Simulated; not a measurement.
**VO2 under changes of volume**

One of the cells (10.281 Å³/atom); the others are scaled copies at fixed shape and fractional positions:

```
V O
1.0
     5.43648    0.00000    0.00000
     0.00000    4.50496    0.00000
    -2.03680    0.00000    5.03763
V O
4 8
Direct
  0.24917 0.00422 0.24518
  0.75083 0.50422 0.25482
  0.75083 0.99578 0.75482
  0.24917 0.49578 0.74518
  0.40081 0.29863 0.10095
  0.59919 0.79863 0.39905
  0.59919 0.70137 0.89905
  0.40081 0.20137 0.60095
  0.10015 0.79831 0.90094
  0.89985 0.29831 0.59906
  0.89985 0.20169 0.09906
  0.10015 0.70169 0.40094
```

The cell is a database's computed one.

- Program: an electronic-structure code
- Functional: rPW86-PBE
- Dispersion: rVV10
- Potentials or basis: built-in PAW
- Cutoff: 420 eV (not typed: the program's choice for these potentials)
- k mesh: 5 × 6 × 5
- Occupations: fermi-dirac, width 0.05 eV
- Spin: collinear spin, ferromagnetic start
- Starting moments: [2.0, 2.0, 2.0, 2.0, 0.0, 0.0, 0.0, 0.0, 0.0, 0.0, 0.0, 0.0] μB

```tsv
volume (Å³/atom)	energy over the lowest point (meV/atom)	pressure (GPa)	largest force (eV/Å)
9.665	10.24	9.7	0.362
9.870	?	?	?
10.076	0.00	-1.1	0.303
10.281	4.53	-5.6	0.274
10.487	14.52	-9.7	0.246
10.693	29.48	-13.3	0.220
10.898	48.80	-16.6	0.218
```

Problem. What does the run at 9.870 Å³/atom give?

Solution. Energy over the lowest point 1.69 meV/atom; pressure 4.0 GPa; largest force 0.332 eV/Å.

Worked out: A Birch-Murnaghan fit of order 3 (a polynomial in V^(-2/3)) to the other rows has its minimum at 10.03 Å³/atom with B0 = V·E''(V) = 241 GPa and B' = 4.5 at fixed shape and positions, which overstates the stiffness. It gives 1.70 meV/atom at 9.870 Å³/atom, against the run's 1.69, and -dE/dV = 3.9 GPa, against 4.0.

Energies are extrapolated to zero smearing.

Caveats: pairwise dispersion overbinds metals, which lowers pressure and volume; the PAW data sets come from PBE, with cores solved anew for the run's functional, which leaves a small shift of forces and pressure.

Timing: 7 timed runs behind this (inputs of 12 atoms) took 42 to 57 s of wall time each (median 45 s), on 2 threads of Arm Neoverse V1. Launch command: `dft run input.yaml --threads 2 --pin off --max-ram 5120MiB --backend cpu --events-out ev --progress --plain --runs-dir out`. The hosts were shared with other jobs. The program was a development build.
